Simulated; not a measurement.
**Ti2O3: pressure against volume**

Reference cell: a structure deposited in the COD, ions relaxed with PBE at fixed cell.

```yaml
crystal:
  lattice:
    - [2.57450, 1.48639, 4.54733]
    - [-2.57450, 1.48639, 4.54733]
    - [0.00000, -2.97278, 4.54733]
  atoms:
    - { symbol: Ti, position: [0.84613, 0.84613, 0.84613] }
    - { symbol: Ti, position: [0.65387, 0.65387, 0.65387] }
    - { symbol: Ti, position: [0.15387, 0.15387, 0.15387] }
    - { symbol: Ti, position: [0.34613, 0.34613, 0.34613] }
    - { symbol: O, position: [0.06282, 0.43718, 0.75000] }
    - { symbol: O, position: [0.75000, 0.06282, 0.43718] }
    - { symbol: O, position: [0.43718, 0.75000, 0.06282] }
    - { symbol: O, position: [0.93718, 0.56282, 0.25000] }
    - { symbol: O, position: [0.25000, 0.93718, 0.56282] }
    - { symbol: O, position: [0.56282, 0.25000, 0.93718] }
```

Atoms are numbered from 1 in the order listed; like atoms form one site, named after its first atom.

Computed with an electronic-structure code: DFT, PBE, plane waves and PAW, scalar-relativistic, collinear spin, 420 eV cutoff, Γ-centred 9×9×9 k-points, Fermi–Dirac smearing 0.05 eV. Start moments as typed (μB): 1 on each Ti, none on the rest.

The cell is scaled uniformly, and the ions relax again at each size.

| V/V₀ | pressure (GPa) |
| --- | --- |
| 0.94 | 17.0 |
| 0.96 | ? |
| 0.98 | 6.0 |
| 1.00 | 1.4 |
| 1.02 | -2.8 |
| 1.04 | -6.4 |
| 1.06 | -9.7 |

(1) Estimate the row at V/V₀ = 0.96 and the bulk modulus.

Answers

(1) pressure (GPa): 11.2. Worked: a parabola in ln(V/V₀) through the other 6 rows gives 11.2 GPa there. It crosses zero pressure at V/V₀ = 1.006, the equilibrium volume of this functional, where the bulk modulus is B = −dP/d ln V = 213 GPa. The shape of the cell is held, so in this non-cubic crystal both values are those of uniform scaling, and B is an upper bound to the hydrostatic one.

The start moments die out, and the run ends without spin.

Time and hardware: 7 timed runs behind this (inputs of 10 atoms) took 42 to 66 s of wall time each (median 57 s), on 4 threads of Intel Xeon Platinum 8259CL (Skylake/Cascade Lake). Launch command: `dft run input.yaml --threads 4 --pin off --max-ram 8192MiB --backend cpu --events-out ev --progress --plain --runs-dir out`. The hosts were shared with other jobs. The program was a development build.
